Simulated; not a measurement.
**H4NF in 6 trial structures**

H4NF was placed in 6 structures, taken from a database of computed structures, borrowed from other compounds or built from prototypes, and relaxed with PBEsol and then r2SCAN+rVV10, symmetry kept. Energies are static, from a final single point; gaps are the least over its mesh and special points. Computed values for non-magnetic cells; some structures come from databases, others from prototypes and may be hypothetical.

| start | ends in | volume (Å³/atom) | energy, r2SCAN+rVV10 (meV/atom) | gap, r2SCAN+rVV10 (eV) | shaken (PBEsol) |
| --- | --- | --- | --- | --- | --- |
| database cell P6_3mc (12 atoms) | P6_3mc | 10.04 | 0 | 6.45 | returns (12 atoms) |
| Be4AlNi type (No. 216) | F-43m | 5.41 | 2479 | metal | falls 2299 meV |
| Zr4CoNi type (No. 97) | I4/mmm | 4.72 | 1964 | metal | falls 1784 meV |
| Si4MoW type (No. 123) | P4/mmm | 5.45 | 1172 | metal | falls 1077 meV |
| Mg4SiSn type (No. 166) | R-3m | 4.49 | 1004 | 1.23 | falls 925 meV |
| Ta4CoNi type (No. 97) | I4/mmm | 4.72 | 1964 | metal | falls 1785 meV |

Energies count from the lowest cell; the last column tells what a randomly displaced small cell does when relaxed without symmetry, which tests only the distortions that fit it.

Of the symmetric cells the lowest is the one started from database cell P6_3mc (12 atoms), which ends in P6_3mc (No. 186), 1004 meV an atom below the next (Mg4SiSn type (No. 166)). Other structures, not tried here, could lie lower.

The start from Zr4CoNi type (No. 97) relaxes into the same structure as Ta4CoNi type (No. 97). The falls are PBEsol's, in meV an atom on the shaken cell's own mesh; a cell that falls isn't a minimum, and its place in the table may change once it distorts.

The cells in order of energy (the first three):
- database cell P6_3mc (12 atoms): P6_3mc, 10.04 Å³ an atom. H has 1 N at 1.04 Å and 1 F at 1.65 Å; N has 4 H at 1.04 Å; F has 4 H at 1.65 Å.
- Mg4SiSn type (No. 166): R-3m, 4.49 Å³ an atom. H has 1 N at 1.08 Å and 3 F at 1.88 Å; H has 3 N at 1.56 Å and 3 H at 1.57 Å and 1 F at 2.04 Å; N has 8 H at 1.08–1.56 Å; F has 8 H at 1.88–2.04 Å.
- Si4MoW type (No. 123): P4/mmm, 5.45 Å³ an atom. H is surrounded by 1 F at 1.22 Å; H is surrounded by 1 N at 0.98 Å; N is surrounded by 2 H at 0.98 Å; F is surrounded by 2 H at 1.22 Å.

The lowest symmetric cell:
```
H N F
1.0
     4.41963    0.00000    0.00000
    -2.20981    3.82751    0.00000
     0.00000    0.00000    7.12535
H N F
8 2 2
Direct
  0.53834 0.07667 0.92324
  0.53834 0.46166 0.92324
  0.33333 0.66667 0.22876
  0.66667 0.33333 0.72876
  0.46166 0.53834 0.42324
  0.92333 0.46166 0.92324
  0.46166 0.92333 0.42324
  0.07667 0.53834 0.42324
  0.33333 0.66667 0.37489
  0.66667 0.33333 0.87489
  0.33333 0.66667 0.99685
  0.66667 0.33333 0.49685
```

Wall-clock times with 6 to 12 atoms in the input: r2SCAN+rVV10 single point (6 runs), 3.3 to 20 s each on 2 threads, plus one NVIDIA H100 GPU for one of the runs; r2SCAN+rVV10 relaxation (6 runs), 10 to 24 s each on 2 threads, plus one NVIDIA H100 GPU for one of the runs; PBEsol relaxation (12 runs), 6.1 s to 14 min each on 2 threads, plus one NVIDIA H100 GPU for 7 of the runs. They ran on 2 threads of AMD EPYC 7R13 (Zen 3), plus one NVIDIA H100 GPU for 9 of the runs. This isn't a like-for-like benchmark. The hosts were shared, and the program was a development build.
